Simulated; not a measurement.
**Li6MnF8: Field gradients at the nuclei**

The cell is a computed structure from the Materials Project (it need not be an observed phase).

```
Li Mn F
1.0
     0.00000    4.21428    4.21428
     4.21428    0.00000    4.21428
     4.21428    4.21428    0.00000
Li Mn F
6 1 8
Direct
  0.50000 0.50000 0.00000
  0.50000 0.00000 0.00000
  0.00000 0.00000 0.50000
  0.50000 0.00000 0.50000
  0.00000 0.50000 0.00000
  0.00000 0.50000 0.50000
  0.00000 0.00000 0.00000
  0.75333 0.24667 0.24667
  0.75333 0.75333 0.24667
  0.24667 0.75333 0.24667
  0.75333 0.24667 0.75333
  0.25000 0.25000 0.25000
  0.75000 0.75000 0.75000
  0.24667 0.75333 0.75333
  0.24667 0.24667 0.75333
```

Atom numbers follow the list; atoms alike are taken as one site, whose name carries the number of the first.

The numbers come from a DFT calculation (PBE, plane waves and PAW, scalar-relativistic, collinear spin, 420 eV cutoff, Γ-centred 5×5×5 k-points, Fermi–Dirac smearing 0.02 eV). Start moments as typed (μB): 5 on each Mn, none on the rest.

V_zz is the principal component of the electric field gradient with the largest magnitude, η = (V_xx − V_yy)/V_zz and C_Q = eQV_zz/h. Directions are in the Cartesian axes of the cell vectors above, for the atom listed; none is given where the gradient is under 0.02 or η is above 0.95.

```tsv
site	first atom	first shell	V_zz (10²¹ V/m²)	η	direction of V_zz (x, y, z)
Li	1	6 F at 2.11 Å	0.059	0.93	-0.71 0.71 0.00
Mn	7	6 F at 2.08 Å	0.00	–	–
F8	8	1 Mn at 2.08 Å, 4 Li at 2.11 Å	0.39	0.00	1.00 0.00 0.00
F12	12	6 Li at 2.11 Å	0.00	–	–
```

An axis of threefold or higher order runs through F8, so V_zz lies along it and η is zero. Mn and F12 sit on a cubic site, where every gradient vanishes.

With these PAW files V_zz is typically within 2 to 3 % of all-electron values, but misses above 10 % occur on Li. All moments are parallel here, as the start or the cell imposes; many such compounds order antiparallel, where fields and spin densities carried over to other atoms largely cancel. The magnetic order is the one that the run reached from its start moments, not necessarily the measured one. Where η is near 1 the sign of V_zz means little.

The run took 16 s of wall time (16 s of CPU time) and 0.63 GiB at its peak, on 1 thread of Intel Xeon Platinum 8488C (Sapphire Rapids) (x86_64; 2 cores open to the job, memory cap 2.5 GiB, no GPU), a shared host with a load of 0.2 a core.
